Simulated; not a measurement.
# How settings move the zone-centre phonons of TaRu

The calculation used DFT PBEsol, scalar-relativistic, plane waves, PAW. Cutoff 420 eV, 14×14×14 k-points (Γ-centred), Fermi-Dirac smearing of 0.15 eV. No spin polarisation. Phonons by linear response, acoustic sum rule imposed.

Equilibrium structure at this level:
```yaml
crystal:
  lattice:
    - [3.14203, 0.00000, 0.00000]
    - [0.00000, 3.14203, 0.00000]
    - [0.00000, 0.00000, 3.14203]
  atoms:
    - { symbol: Ta, position: [0.50000, 0.50000, 0.50000] }
    - { symbol: Ru, position: [0.00000, 0.00000, 0.00000] }
```

In a metal, frequencies and elastic constants depend on the k mesh and the smearing, soft modes and shear constants most. Spin–orbit coupling is left out, which can shift energies with elements as heavy as these.

At these settings the run gives the optical modes at Γ (cm⁻¹, by rank, those that always equal the one before left out, no LO field; i marks imaginary):
```
      setting mode 1
reference run     146
```

One thing at a time is changed: cutoff 150 eV; finite displacements of 0.01 Å in the cell itself; k mesh shifted by half a step; SCF threshold 0.01 eV; finite displacements of 0.03 Å in the cell itself; collinear spin with fixed occupations; finite displacements of 0.3 Å in the cell itself; cutoff 600 eV; occupations gaussian, width 0.3 eV; cutoff 200 eV; k mesh 5×5×5. Some runs at doubtful settings were capped at 50 to 100 SCF iterations. What does each run give?

## Answers

```csv
setting,mode 1
cutoff 150 eV,140
finite displacements of 0.01 Å in the cell itself,146
k mesh shifted by half a step,145
SCF threshold 0.01 eV,146
finite displacements of 0.03 Å in the cell itself,146
collinear spin with fixed occupations,input refused
finite displacements of 0.3 Å in the cell itself,146
cutoff 600 eV,146
"occupations gaussian, width 0.3 eV",144
cutoff 200 eV,21
k mesh 5×5×5,160
```
The reference run stands for the crystal at ordinary settings. Unsound on purpose: cutoff 150 eV; SCF threshold 0.01 eV; collinear spin with fixed occupations; finite displacements of 0.3 Å in the cell itself. Below the recommended cutoff: cutoff 200 eV. No effect at these digits: finite displacements of 0.01 Å in the cell itself; SCF threshold 0.01 eV; finite displacements of 0.03 Å in the cell itself; finite displacements of 0.3 Å in the cell itself; cutoff 600 eV.

Cost: 12 runs of about 3.8 core-minutes in all, on Intel Xeon 6975P-C (Granite Rapids) (shared hosts).